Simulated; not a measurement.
# K₃Sb: ab initio molecular dynamics

Level of theory: DFT PBE, scalar-relativistic, plane waves, PAW. The runs took a 420 eV cutoff, a shifted (0.5, 0.0, 0.0 steps) 2×1×1 mesh and Fermi–Dirac smearing (0.1 eV). The mesh is coarse. Spin–orbit coupling is left out, which matters for the heavy elements here. No spin polarisation.

16 atoms, starting at 1.04 times the perfect crystal's volume (space group P6_3/mmc, the cell as given, not relaxed at this level); Nosé–Hoover thermostat at 1200 K, fixed cell; 52 steps of 1.5 fs. The run is short and not equilibrated.

First frame:

```xyz
16
Lattice="3.0521 5.2865 0.0000 -9.1564 5.2865 0.0000 0.0000 0.0000 10.8337" Properties=species:S:1:pos:R:3 pbc="T T T"
K     0.0000    0.0000    2.7084
K    -3.0521    5.2865    2.7084
K     0.0000    0.0000    8.1253
K    -3.0521    5.2865    8.1253
K     0.0000    3.5243    6.3161
K    -3.0521    8.8108    6.3161
K    -6.1043    7.0486    0.8992
K    -3.0521    1.7622    0.8992
K     0.0000    3.5243    9.9345
K    -3.0521    8.8108    9.9345
K    -6.1043    7.0486    4.5177
K    -3.0521    1.7622    4.5177
Sb    0.0000    3.5243    2.7084
Sb   -3.0521    8.8108    2.7084
Sb   -6.1043    7.0486    8.1253
Sb   -3.0521    1.7622    8.1253
```

```
Mean temperature over the second half                                                                                                                                                                         : 578 K
Mean pressure over the second half (kinetic part included)                                                                                                                                                    : 0.7 GPa
Mean potential energy above the perfect crystal (as given, at volume ratio 1; besides heat the difference comes from the volume, 4 % larger; its own run had another smearing, without effect beside its gap) : 75 meV/atom
Drift of the conserved energy over the run                                                                                                                                                                    : 0.017 meV/atom
Mean-square drift of K from first to last step (mean shift of all atoms removed)                                                                                                                              : 0.29 Å²
Mean-square drift of Sb from first to last step (mean shift of all atoms removed)                                                                                                                             : 0.08 Å²
```

Along the run (potential energy from its first value; pressure with the kinetic part):

| t (fs) | T (K) | ΔE_pot (meV/atom) | P (GPa) |
| --- | --- | --- | --- |
| 0.0 | 1200 | 0.0 | 0.5 |
| 3.0 | 1198 | 0.2 | 0.5 |
| 6.0 | 1191 | 1.1 | 0.5 |
| 9.0 | 1178 | 2.6 | 0.5 |
| 12.0 | 1161 | 4.8 | 0.5 |
| 15.0 | 1138 | 7.5 | 0.5 |
| 18.0 | 1111 | 10.9 | 0.5 |
| 21.0 | 1079 | 14.8 | 0.6 |
| 24.0 | 1044 | 19.1 | 0.6 |
| 27.0 | 1005 | 23.9 | 0.6 |
| 30.0 | 963 | 29.1 | 0.6 |
| 33.0 | 920 | 34.5 | 0.6 |
| 36.0 | 874 | 40.2 | 0.6 |
| 39.0 | 828 | 46.0 | 0.7 |
| 42.0 | 782 | 51.9 | 0.7 |
| 45.0 | 737 | 57.8 | 0.7 |
| 48.0 | 692 | 63.6 | 0.7 |
| 51.0 | 649 | 69.2 | 0.7 |
| 54.0 | 608 | 74.6 | 0.7 |
| 57.0 | 571 | 79.7 | 0.7 |
| 60.0 | 536 | 84.4 | 0.8 |
| 63.0 | 505 | 88.8 | 0.8 |
| 66.0 | 478 | 92.7 | 0.8 |
| 69.0 | 455 | 96.2 | 0.8 |
| 72.0 | 436 | 99.1 | 0.8 |
| 75.0 | 422 | 101.5 | 0.8 |
| 78.0 | 413 | 103.5 | 0.8 |

Cost: 1 run of about 4.7 core-minutes (earlier runs that led there not counted), on Arm Neoverse V2 (shared hosts).